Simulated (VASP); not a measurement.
A run of VASP 6.6.1 is set up as follows.

INCAR

```
PREC = Accurate ; ENCUT = 600
EDIFF = 1E-6 ; ISMEAR = -1
SIGMA = 0.05 ; LREAL = False
LASPH = True ; NELM = 60
ALGO = Normal ; ISIF = 3
LWAVE = False ; LCHARG = False
GGA = PE ; IBRION = 2
NSW = 60 ; EDIFFG = -0.005
```

File KPOINTS:

```
regular mesh
0
Gamma
  9 9 4
```

Contents of POSCAR:

```
TaSe2
1.0
    3.5098476785      0.0000000000      0.0000000000
   -1.7549238393      3.0396172530      0.0000000000
    0.0000000000      0.0000000000      6.5995988500
Ta Se
1 2
Direct
    0.0000000000      0.0000000000      0.0000000000
    0.3333333333      0.6666666667      0.2466072700
    0.6666666667      0.3333333333      0.7533927300
```

Potentials or basis: VASP PAW PBE potentials, release 64 (Ta_pv, Se).

Run with:

```bash
$ cat potpaw_PBE.64/Ta_pv/POTCAR potpaw_PBE.64/Se/POTCAR > POTCAR
$ mpirun -np 1 vasp_std > vasp.out
```

(1) Predict the band gap on the k mesh.

(2) Predict the relaxed cell.

(3) Estimate the relaxed volume.

Results:

(1) none (metal or under the smearing width).

(2) a = 3.494 Å, b = 3.494 Å, c = 6.862 Å, α = 90.00°, β = 90.00°, γ = 120.00°.

(3) 24.19 Å³/atom.

Caveat: this functional lacks dispersion, which binds the layers, so the pressure and a relaxed spacing across them are unreliable.

Timing: the PBE cell relaxation behind this (3 atoms in its input) needed 4.6 min on one MPI rank of Intel Xeon 6975P-C (Granite Rapids). The host was shared with other jobs, which can slow a run.
